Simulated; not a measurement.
# AlHO2 (Cmc2_1): calculation of the dielectric tensor and Born charges, by script

How polarisable is AlHO2 (Cmc2_1), and how large are its Born charges? A script is to give a calculation of the dielectric tensor and Born charges; the system is AlHO2 (Cmc2_1).

All numbers are computed with an electronic-structure code, driven from Python. Level of theory: DFT PBEsol, plane waves, PAW.

## Step 1: The system

It takes space group Cmc2_1 (No. 36, orthorhombic). The conventional cell has a = 2.876 Å, b = 12.240 Å, c = 3.709 Å, α = 90.00°, β = 90.00°, γ = 90.00°. Al (site symmetry m) is surrounded by 6 O at 1.81 to 1.95 Å. Around H (site symmetry m) lie 1 O at 0.93 Å. O (site symmetry m) has 4 Al at 1.81 to 1.95 Å in its first shell of neighbours. Around O (site symmetry m) lie 1 H at 0.93 Å.

No structure file is read: the coordinates are typed or built in the script.

## Step 2: Script

eps.py

```python
"""Response of AlHO2 to an electric field."""

import logging
import sys

import dft as az
import numpy as np

logging.basicConfig(stream=sys.stdout, format="%(name)s: %(message)s")
log = logging.getLogger("run")
log.setLevel(logging.INFO)

system = (
    az.Lattice.from_parameters(6.286672, 6.286672, 3.709, alpha=90.0, beta=90.0, gamma=153.55445)
    .atom("Al", (0.3166, 0.6834, 0.25))
    .atom("Al", (0.6834, 0.3166, 0.75))
    .atom("H", (0.9798, 0.0202, 0.3804))
    .atom("H", (0.0202, 0.9798, 0.8804))
    .atom("O", (0.7099, 0.2901, 0.2313))
    .atom("O", (0.2901, 0.7099, 0.7313))
    .atom("O", (0.9182, 0.0818, 0.2344))
    .atom("O", (0.0818, 0.9182, 0.7344))
)

# an insulator: whole occupations
calc = system.calculation()
calc = calc.functional("pbesol").pseudopotentials("paw")
calc = calc.basis(510).kpoints(mesh=(8, 8, 6))
calc = calc.occupations("fixed")
calc = calc.dielectric()
done = calc.run(threads=1, backend="cpu")
response = done.dielectric
eps = np.asarray(response.eps_inf)

log.info("eps_inf")
print(np.round(eps, 3) + 0.0)
for index, (site, z) in enumerate(zip(done.lattice.sites, response.zstar_e)):
    print("Born charge tensor of", site.symbol, index)
    print(np.round(z, 3) + 0.0)
log.info(f"charge neutrality missed by {response.zstar_sum_residual_pre_e:.4f} e before the sum rule")
```

## Step 3: The input behind the calls

The engine receives this input:

```yaml
crystal:
  lattice:
    a: 6.286672
    b: 6.286672
    c: 3.709
    alpha: 90.0
    beta: 90.0
    gamma: 153.55445
  atoms:
    - { symbol: Al, position: [0.3166, 0.6834, 0.25] }
    - { symbol: Al, position: [0.6834, 0.3166, 0.75] }
    - { symbol: H, position: [0.9798, 0.0202, 0.3804] }
    - { symbol: H, position: [0.0202, 0.9798, 0.8804] }
    - { symbol: O, position: [0.7099, 0.2901, 0.2313] }
    - { symbol: O, position: [0.2901, 0.7099, 0.7313] }
    - { symbol: O, position: [0.9182, 0.0818, 0.2344] }
    - { symbol: O, position: [0.0818, 0.9182, 0.7344] }
basis:
  ecutwfc: 510.0
kpoints:
  mp_grid:
    grid: [8, 8, 6]
hamiltonian:
  xc: pbesol
  pseudopotentials:
    kind: paw
scf:
  occupations:
    method: fixed
dielectric: {}
```

## Step 4: Launch

Started as:

```console
> python eps.py
```

What it wrote:

```text
run: eps_inf
[[2.77  0.014 0.   ]
 [0.014 2.826 0.   ]
 [0.    0.    2.847]]
Born charge tensor of Al 0
[[ 2.564e+00  1.120e-01  1.200e-02]
 [ 1.120e-01  3.015e+00 -3.000e-03]
 [ 2.100e-02 -5.000e-03  2.916e+00]]
Born charge tensor of Al 1
[[ 2.564e+00  1.120e-01 -1.200e-02]
 [ 1.120e-01  3.015e+00  3.000e-03]
 [-2.100e-02  5.000e-03  2.916e+00]]
Born charge tensor of H 2
[[ 0.806 -0.115  0.324]
 [-0.115  0.343 -0.076]
 [ 0.303 -0.071  0.667]]
Born charge tensor of H 3
[[ 0.806 -0.115 -0.324]
 [-0.115  0.343  0.076]
 [-0.303  0.071  0.667]]
Born charge tensor of O 4
[[-1.472 -0.094 -0.066]
 [-0.094 -1.851  0.016]
 [-0.036  0.008 -2.274]]
Born charge tensor of O 5
[[-1.472 -0.094  0.066]
 [-0.094 -1.851 -0.016]
 [ 0.036 -0.008 -2.274]]
Born charge tensor of O 6
[[-1.898  0.097  0.035]
 [ 0.097 -1.507 -0.008]
 [-0.058  0.014 -1.309]]
Born charge tensor of O 7
[[-1.898  0.097 -0.035]
 [ 0.097 -1.507  0.008]
 [ 0.058 -0.014 -1.309]]
run: charge neutrality missed by 0.0027 e before the sum rule
```

Run time: 5.6 min. Hardware: 1 thread of Arm Neoverse V1, shared host; peak memory 1.7 GiB.

## Step 5: Size and end state of the run

The report of the run holds:

```
                                                                  item        value
                                                     SCF cycles in all           12
                                                       k-points solved          196
                                                           plane waves         1739
                                                                 bands           24
                                                     valence electrons           32
                                                      free energy (eV)  -3332.19648
                                                      Fermi level (eV)        4.783
lowest empty less highest filled level on the mesh, by band count (eV)        5.384
```

## Step 6: Dielectric response

Electronic dielectric tensor:

```
2.770 0.014 0.000
0.014 2.826 0.000
0.000 0.000 2.847
```

```csv
atom,Z*xx,Z*yy,Z*zz
Al1,2.564,3.015,2.916
Al2,2.564,3.015,2.916
H3,0.806,0.343,0.667
H4,0.806,0.343,0.667
O5,-1.472,-1.851,-2.274
O6,-1.472,-1.851,-2.274
O7,-1.898,-1.507,-1.309
O8,-1.898,-1.507,-1.309
```

## Step 7: Summary of results

```
                      quantity                              value
                   free energy  -3332.1965 eV (-416.5246 eV/atom)
               gap on the mesh                            5.38 eV
electronic dielectric constant                       2.77 to 2.85
      largest mean Born charge                      +2.83 e on Al
```

What this shows: The mean electronic dielectric constant of 2.81 means a refractive index near 1.68 below the gap, with birefringence. The ions' share of the static constant isn't in it. On the mesh the gap is 5.38 eV; the true edges may lie between its points. Semilocal functionals usually give gaps below the measured ones. Reading the output:
- With fixed filling the reported Fermi level is the top filled level among the k-points of the SCF.
- Averages over directions belong to no single polarisation, least of all in layered crystals.
- This is the electronic (clamped-ion) response; a semilocal gap that is too small tends to raise it. 
